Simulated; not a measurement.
## ZrMo₂O₈ — Mo-95 NMR of the central transition

Cell: a Materials Project structure (computed, not necessarily an observed phase).

Space group C2/c (No. 15); a = 11.6345, b = 8.0759, c = 7.6150 Å, β = 122.44°.

| site | Wyckoff | site symmetry | x | y | z |
| --- | --- | --- | --- | --- | --- |
| Zr | 4e | 2 | 0.5000 | 0.4790 | 0.7500 |
| Mo | 8f | 1 | 0.2844 | 0.7791 | 0.7407 |
| O7 | 8f | 1 | 0.3712 | 0.0380 | 0.3321 |
| O8 | 8f | 1 | 0.6487 | 0.3008 | 0.7888 |
| O9 | 8f | 1 | 0.5927 | 0.3854 | 0.0780 |
| O11 | 8f | 1 | 0.3463 | 0.6631 | 0.5624 |

One atom of each set is listed; the run and its k-mesh use a cell of 22 atoms with edges of 7.08, 7.08, 7.62 Å.

Computed with an electronic-structure code: DFT, r2SCAN, plane waves and PAW, scalar-relativistic, 500 eV cutoff, Γ-centred 4×4×3 k-points, Fermi–Dirac smearing 0.02 eV.

Mo-95 has I = 5/2 and Q = -22.00 mb (Pyykkö 2018); at 9.4 T its Larmor frequency is ν₀ = 26.2 MHz (from the bare nuclear moment; shielding lowers the observed one by a per cent or two). Only the quadrupole interaction is simulated: positions count from each site's isotropic chemical shift, and J coupling is left out, as are shift anisotropy and dipolar coupling, which fast spinning averages.

(1) Simulate the second-order pattern (fast magic-angle spinning, Gaussian broadening 1 kHz) of site Mo (5 O at 1.71–2.07 Å).

Results:

(1) The calculation gives C_Q = 7.00 MHz and η = 0.74, so ν_Q = 1.05 MHz and the centre of gravity lies at -506 ppm (-13.3 kHz).

| offset (kHz) | height |
| --- | --- |
| -32.06 | 0 |
| -30.60 | 4 |
| -29.15 | 8 |
| -27.69 | 11 |
| -26.24 | 21 |
| -24.78 | 23 |
| -23.33 | 24 |
| -21.87 | 26 |
| -20.42 | 29 |
| -18.96 | 33 |
| -17.51 | 47 |
| -16.05 | 100 |
| -14.60 | 82 |
| -13.14 | 83 |
| -11.68 | 85 |
| -10.23 | 62 |
| -8.77 | 51 |
| -7.32 | 45 |
| -5.86 | 41 |
| -4.41 | 37 |
| -2.95 | 35 |
| -1.50 | 32 |
| -0.04 | 11 |
| 1.41 | 0 |

At this cell the r2SCAN pressure is -10 GPa, so with r2SCAN the cell would shrink if it were relaxed. The entry's cell may itself be off. The largest force is 1.7 eV/Å, so the atoms aren't at the calculated equilibrium and relaxing them would move these values. Without spin–orbit coupling (the program notes it for Mo) the gradients can shift by some per cent, and by up to a factor of two, as the program warns.

The run behind this (22 atoms in its input) took 82 s of wall time on one thread of Intel Xeon Platinum 8488C (Sapphire Rapids). Command: `dft run input.yaml --threads 1 --pin off --max-ram 2560MiB --backend cpu --events-out ev --progress --plain --runs-dir out`. The host was shared, so the time is rough. The program was a development build.
